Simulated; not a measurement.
**NaNbSe₂: levels and charges under dearer methods**

A database entry relaxed whole under PBEsol at zero pressure (P6_3/mmc, No. 194):

```
Na Nb Se
1.0
     3.51597    0.00000    0.00000
    -1.75798    3.04492    0.00000
     0.00000    0.00000   14.90368
Na Nb Se
2 2 4
Cartesian
  0.0000 0.0000 0.0000
  0.0000 0.0000 7.4518
  0.0000 0.0000 3.7259
  0.0000 0.0000 11.1778
  0.0000 2.0299 2.0922
  1.7580 1.0150 9.5441
  0.0000 2.0299 5.3596
  1.7580 1.0150 12.8114
```

Its volume is 19.94 Å³ an atom, -0.8 % against the entry's 20.10, a cell as deposited in COD (1970).

Single points on this cell with plane-wave PAW DFT (hybrids 420 eV; fermi-dirac occupations of width 0.020 eV; no moments): HSE06 on a 6×6×2 Γ-centred mesh; PBE0 on a 6×6×2 Γ-centred mesh. A PBEsol run on the same cell placed the band edges, to judge whether these meshes hold them.

Q: What does each level give for gap and charges?

A: The runs give:

```
level  gap (eV), or kind  pressure (GPa)  Bader charge of Na (e)  Bader charge of Nb (e)  Bader charge of Se (e)
HSE06               0.98             0.9                   +0.83                   +1.36                   -1.10
 PBE0               1.61             0.9                   +0.84                   +1.37                   -1.10
```

PBE0 keeps its exact exchange at long range, where HSE06 screens it, and its gap is wider by 0.63 eV on their common mesh.

Caveats: the relaxation kept the start's symmetry; HSE06 is read on its mesh and at the zone's corners, PBE0 on its mesh alone; hybrid pressures are good to a few tenths of a GPa; no spin-orbit coupling, which narrows gaps of heavier elements; pressure is positive in compression.

Time and hardware: 4 timed runs behind this (inputs of 8 atoms) took 22 s to 2.8 min of wall time each, on 2 threads of AMD EPYC 9R45 (Zen 5). Launch command: `dft run input.yaml --threads 2 --pin off --max-ram 5632MiB --backend cpu --events-out ev --progress --plain --runs-dir out`. The hosts were shared, so the times are rough. The program was a development build.
